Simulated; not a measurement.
**Structures of BiPO$_{4}$: which is lowest?**

Plane-wave DFT with scalar-relativistic PAW potentials, cutoff 420 eV, Γ-centred meshes chosen by cell and gap, Gaussian smearing with energies taken to zero width. Every cell was relaxed (cell and atoms) in a run of its own, within the symmetry of its start. Functional: PBE.

Relaxed structures (starts from databases or built by putting these elements on another compound's sites):
A. P2_1/m, 12 atoms in the computed cell, a = 4.808 Å, b = 7.233 Å, c = 4.914 Å, β = 97.1°; sites (symmetry × multiplicity) Bi m × 2, P m × 2, O 1 × 4 + m × 2 + m × 2; start: database
B. Cmcm, 12 atoms in the computed cell, a = 7.079 Å, b = 6.485 Å, c = 7.301 Å; sites (symmetry × multiplicity) Bi m2m × 4, P m2m × 4, O ..m × 8 + m.. × 8; start: database

**Question.** Rank them by energy. Could pressure change the order?

**Answer.**
```tsv
structure	group	E − E(lowest) (meV/atom)	V (Å³/atom)	gap on mesh (eV)
A	P2_1/m	0.0	14.13	3.84
B	Cmcm	0.7	13.97	3.79
```

A and B are level within the 2 meV/atom that separate runs leave open. The two lowest differ in volume by under 3 %, too little for a first-order estimate of what pressure does to that pair (other pairs aren't weighed here). Other structures may lie lower than all of these, and vibrations aren't counted.

Spin-orbit coupling is left out, which matters for the bands of heavy elements. For Tl, Pb and Bi spin-orbit coupling shifts energies too.

Time and hardware: of two timed runs behind this (PBE cell relaxation; inputs of 12 atoms), the shorter took 2.4 min of wall time and the longer 2.7 min, on one thread of Arm Neoverse V1 or Arm Neoverse V2. Launch command: `dft run input.yaml --threads 1 --pin off --max-ram 2560MiB --backend cpu --events-out ev --progress --plain --runs-dir out`. The hosts were shared, and the program was a development build.
